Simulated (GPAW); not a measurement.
**In: relaxation of cell and atoms with PBEsol+D3(BJ)+ATM**

The system is In.

```
In
1.0
    -1.62547    1.62547    2.47370
     1.62547   -1.62547    2.47370
     1.62547    1.62547   -2.47370
In
1
Direct
  0.00000 0.00000 0.00000
```

```
Program             : GPAW 26.7.0
Task                : relaxation of cell and atoms
Functional          : PBEsol
Dispersion          : D3(BJ)+ATM
Potentials or basis : PAW data sets generated in the run's folder for this functional
Cutoff              : 600 eV
Basis               : pw
k mesh              : 10 × 10 × 10
Occupations         : fermi-dirac, width 0.05 eV
Spin                : no spin polarisation
Maxiter             : 150
Optimizer           : BFGS
Fmax                : 0.02 eV/Å
Max steps           : 60
Convergence         : density=1e-05 forces=0.0001
```

The relaxed volume is 24.25 Å³/atom and the relaxed cell is a = 3.251 Å, b = 3.251 Å, c = 3.251 Å, α = 120.13°, β = 120.13°, γ = 89.77°. The space group after relaxing (to 0.05 Å) is Fm-3m (No. 225) and the energy gained by relaxing is 33.1 meV/atom. The ionic steps are 8 and the pressure after relaxing is 0.0 GPa. The band gap on the k mesh is none (metal or under the smearing width) and the dispersion energy per atom is -0.369 eV.

The path:
```tsv
step	energy change (eV)	largest force (eV/Å)	pressure (GPa)	volume (Å³)
1	0.0000	0.0000	-3.39	26.14
2	-0.0130	0.0000	-2.49	25.53
3	-0.0272	0.0000	0.91	23.86
4	-0.0286	0.0000	0.37	24.08
5	-0.0313	0.0000	-0.22	24.34
6	-0.0328	0.0000	-0.52	24.48
7	-0.0331	0.0000	-0.21	24.34
8	-0.0331	0.0000	0.00	24.25
```

Final structure:
```
In
1.0
    -1.62225    1.62225    2.30335
     1.62225   -1.62225    2.30335
     1.62225    1.62225   -2.30335
In
1
Direct
  0.00000 0.00000 0.00000
```

Levels at points of the mesh, in eV from the Fermi level:
| k point | band 3 | band 4 | band 5 | band 6 | band 7 | band 8 | band 9 | band 10 |
| --- | --- | --- | --- | --- | --- | --- | --- | --- |
| (0.00, 0.00, 0.00) | -14.49 | -14.27 | -14.27 | -10.04 | 11.28 | 11.28 | 11.29 | 11.82 |
| (0.50, 0.00, 0.50) | -14.47 | -14.08 | -14.08 | -4.29 | -3.70 | 8.93 | 9.02 | 11.10 |
| (0.50, 0.50, 0.00) | -14.09 | -14.03 | -14.02 | -2.43 | -1.84 | 4.19 | 4.21 | 7.86 |
| (0.50, 0.50, 0.50) | -14.09 | -14.03 | -14.03 | -2.47 | -1.92 | 4.26 | 4.26 | 7.93 |

It took 110 s on 1 thread of Arm Neoverse V2, on a shared host, peak memory 0.26 GiB.

Caveat: the real-space grid changes only in steps as the cell moves; pairwise dispersion overbinds metals, which lowers pressure and volume.
